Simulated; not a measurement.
## TiNi

Method: PBE, scalar-relativistic; collinear spin; PAW, 420 eV, 12×12×12 k-mesh, Gaussian smearing of 0.05 eV; PAW files: the program's generated set soft_2.

```xyz
2
Lattice="3.0099 0.0000 0.0000 0.0000 3.0099 0.0000 0.0000 0.0000 3.0099" Properties=species:S:1:pos:R:3 pbc="T T T"
Ti    1.5050    1.5050    1.5050
Ni    0.0000    0.0000    0.0000
```

The chain of runs began from a cell as deposited in COD, expanded in volume.

Magnetic state: weakly polarised, site spin moments Ti 0.05 μB.

Cell and atoms are those of this level's equilibrium.

The cell has space group Pm-3m (read at 0.01 Å). In it the stress is 0.07, 0.07, 0.07, 0.00, 0.00, 0.00 GPa and the largest force component 0.000 eV/Å. Each change below starts from this cell, without further relaxation. Stress is in GPa, positive in compression, in the order xx, yy, zz, yz, xz, xy; energies are counted from the cell above and are free energies with the smearing's entropy, which match forces and stress in a metal.

**Question.** What happens when atom 1 (Ti) is moved by 0.02 Å along x?

**Answer.** The energy changes by 0.8 meV per cell, and the force on it along the shift is -0.080 eV/Å (−F/u = 3.98 eV/Å²). Stress: 0.08, 0.09, 0.09, 0.00, 0.00, 0.00.
| atom | Fx (eV/Å) | Fy | Fz |
| --- | --- | --- | --- |
| Ti1 | -0.080 | 0.000 | 0.000 |
| Ni2 | 0.080 | 0.000 | 0.000 |

**Question.** What happens when atom 1 (Ti) is moved by 0.12 Å along x?

**Answer.** The energy changes by 28.2 meV per cell, and the force on it along the shift is -0.463 eV/Å (−F/u = 3.86 eV/Å²). Stress: 0.53, 0.93, 0.93, 0.00, 0.00, 0.00.
| atom | Fx (eV/Å) | Fy | Fz |
| --- | --- | --- | --- |
| Ti1 | -0.463 | 0.000 | 0.000 |
| Ni2 | 0.463 | 0.000 | 0.000 |
In a harmonic crystal the energy would rise by −½F·u = ½ × 3.86 × 0.12² eV = 27.8 meV, which matches.

**Question.** What stress follows from an engineering strain of -2 % in yy, atoms carried along?

**Answer.** 3.48, 3.32, 3.48, 0.00, 0.00, 0.00 GPa; the energy changes by 5.3 meV per cell.
The stress across the strain changes more than along it (C12 over C11 with clamped atoms), which a stable cubic crystal can't show: the cell is unstable or the mesh too coarse.
The change of the stress over the strain gives a clamped-atom stiffness of about 162 GPa for this component, a secant value that lies under the elastic constant in tension and over it in compression, by several per cent for each per cent of strain.
In a harmonic crystal the energy would rise by V(½Cε² − σ₀ε), with σ₀ the stress of the unstrained cell, = 5.8 meV, close to the run's value; the rest has the sign of the anharmonic part, which a secant stiffness overstates.

**Question.** A single strain component, atoms carried along, gave the stress -2.21, -3.35, -3.35, 0.00, 0.00, 0.00. Which component, and about how large?

**Answer.** An engineering strain of 2 % in xx; the energy changes by 3.7 meV per cell.

**Question.** All atoms and the cell are disturbed at random:
```xyz
2
Lattice="3.0205 0.0457 0.0100 0.0457 2.9697 0.0105 0.0100 0.0105 2.9794" Properties=species:S:1:pos:R:3 pbc="T T T"
Ti    1.4165    1.4612    1.5366
Ni    0.1216    0.0518   -0.0366
```
Give the energy change, the stress and the forces.

**Answer.** 163.4 meV per cell; stress 6.38, 7.92, 7.95, -0.75, -1.24, -0.61 GPa.
| atom | Fx (eV/Å) | Fy | Fz |
| --- | --- | --- | --- |
| Ti1 | 0.968 | 0.386 | -0.363 |
| Ni2 | -0.968 | -0.386 | 0.363 |

**Question.** All atoms and the cell are disturbed at random:
```xyz
2
Lattice="2.9786 0.0011 -0.0009 0.0011 3.0550 0.0321 -0.0009 0.0321 3.0125" Properties=species:S:1:pos:R:3 pbc="T T T"
Ti    1.4918    1.5176    1.5659
Ni   -0.0024    0.0265   -0.0440
```
Give the energy change, the stress and the forces.

**Answer.** 22.1 meV per cell; stress -0.29, 0.52, -0.74, -1.10, 0.05, -0.04 GPa.
| atom | Fx (eV/Å) | Fy | Fz |
| --- | --- | --- | --- |
| Ti1 | -0.020 | 0.226 | -0.348 |
| Ni2 | 0.020 | -0.226 | 0.348 |

So small a moment in a metal hangs on mesh and smearing, and semilocal functionals can overstate it, so the real crystal may have none. Site moments are of spin, integrated over atomic spheres.

The Ti and Ni sublattices resist sliding against each other, with a restoring stiffness that falls only from 3.98 to 3.86 eV/Å² over the shifts tried. The weakness lies in the tetragonal shear: under both extension and compression along one axis, the stress changes more across the strain than along it. The energy still rises because such a strain also changes the volume, which the crystal resists firmly. Internal relaxation would not remove the anomaly, since both atoms sit at inversion centres that a uniform strain preserves.

This softness fits B2 TiNi, the parent phase of a martensitic transformation. Its probable origin is electronic: partly filled, mainly Ti d states near the Fermi level can lower their energy when the cubic symmetry is broken. The real austenite nevertheless resists this shear at the temperatures where it exists, helped by vibrational entropy that a static lattice lacks. The two-atom cell cannot show the zone-boundary shuffles that also take part in forming the martensite.

Timing: 7 timed runs behind this (inputs of 2 atoms) took 9.8 s to 2.5 min of wall time each (median 18 s), on 4 threads of Arm Neoverse V1. Launch command: `dft run input.yaml --threads 4 --pin off --max-ram 7168MiB --backend cpu --events-out ev --progress --plain --runs-dir out`. The hosts were shared, so the times are rough. The program was a development build.
